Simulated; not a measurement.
**Rb3Bi: competing structures**

The calculation used DFT PBE, scalar-relativistic, plane waves, PAW. All cells share a 420 eV cutoff and Γ-centred k meshes spaced at most 0.3 Å⁻¹ (0.19 for metals, 2π included).

These are static lattice energies at zero pressure. The comparison covers the computed candidates alone. The k mesh leaves about 4 meV/atom of noise in metals. Spin–orbit coupling is left out. No run is spin-polarised.

| # | started from | space group | atoms | V (Å³/atom) | ΔE (meV/atom) | gap on mesh (eV) | rattle test |
| --- | --- | --- | --- | --- | --- | --- | --- |
| 1 | database cell | P6_3/mmc (No. 194) | 8 | 53.7 | 0 | 0.00 | - |
| 2 | database cell | Fm-3m (No. 225) | 4 | 47.8 | 29 | 0.00 | - |
| 3 | A15 type | Pm-3n (No. 223) | 8 | 48.7 | 46 | 0.00 | returns |
| 4 | anti-ReO3 type | Pm-3m (No. 221) | 4 | 98.3 | 139 | 0.00 | - |
| 5 | Cu3Au (L1_2) type | Pm-3m (No. 221) | 4 | 50.3 | 153 | 0.00 | - |

The lowest structure: Space group P6_3/mmc (No. 194), hexagonal, a = 6.538 Å, c = 11.594 Å. Rb on Wyckoff site f (4 atoms of the primitive cell) is coordinated by 1 Bi at 3.83 Å, 1 Rb at 3.94 Å, 6 Rb at 4.21–4.26 Å and 3 Bi at 4.26 Å; Rb on Wyckoff site b (2 atoms of the primitive cell) is coordinated by 3 Bi at 3.77 Å and 6 Rb at 4.26 Å; Bi is coordinated by 5 Rb at 3.77–3.83 Å and 6 Rb at 4.26 Å. Its energy against the elements is -0.34 eV/atom. The zero of energy is the lowest elemental structures computed at the same level; no fitted shifts are applied.

```
Rb Bi
1.0
     6.53821    0.00000    0.00000
    -3.26911    5.66226    0.00000
     0.00000    0.00000   11.59402
Rb Bi
6 2
Direct
  0.33333 0.66667 0.91974
  0.66667 0.33333 0.41974
  0.00000 0.00000 0.25000
  0.66667 0.33333 0.08026
  0.00000 0.00000 0.75000
  0.33333 0.66667 0.58026
  0.66667 0.33333 0.75000
  0.33333 0.66667 0.25000
```

The second: Space group Fm-3m (No. 225), cubic, a = 9.143 Å. Around Rb on Wyckoff site b (1 atom of the primitive cell) lie 8 Rb at 3.96 Å and 6 Bi at 4.57 Å; Rb on Wyckoff site c (2 atoms of the primitive cell) has 4 Rb at 3.96 Å, 4 Bi at 3.96 Å and 6 Rb at 4.57 Å; Bi is coordinated by 8 Rb at 3.96 Å and 6 Rb at 4.57 Å.

Question: Which structure would take over first under pressure, if all were incompressible?

Answer: Number 2, Fm-3m (No. 225), has the least ΔE/ΔV: 29 meV/atom over 53.65 − 47.78 Å³/atom, about 0.79 GPa. This crude estimate ignores compression.

Run times: 10 of the runs behind this took 4.5 s to 1.8 min of wall time each (median 40 s), on 1 to 4 threads of various AMD EPYC, Arm Neoverse and Intel Xeon processors (where recorded). Launch command of the longest: `dft run input.yaml --threads 1 --pin off --max-ram 2560MiB --backend cpu --events-out ev --progress --plain --runs-dir out`. Some hosts were shared, so the times are rough. The program was a development build.
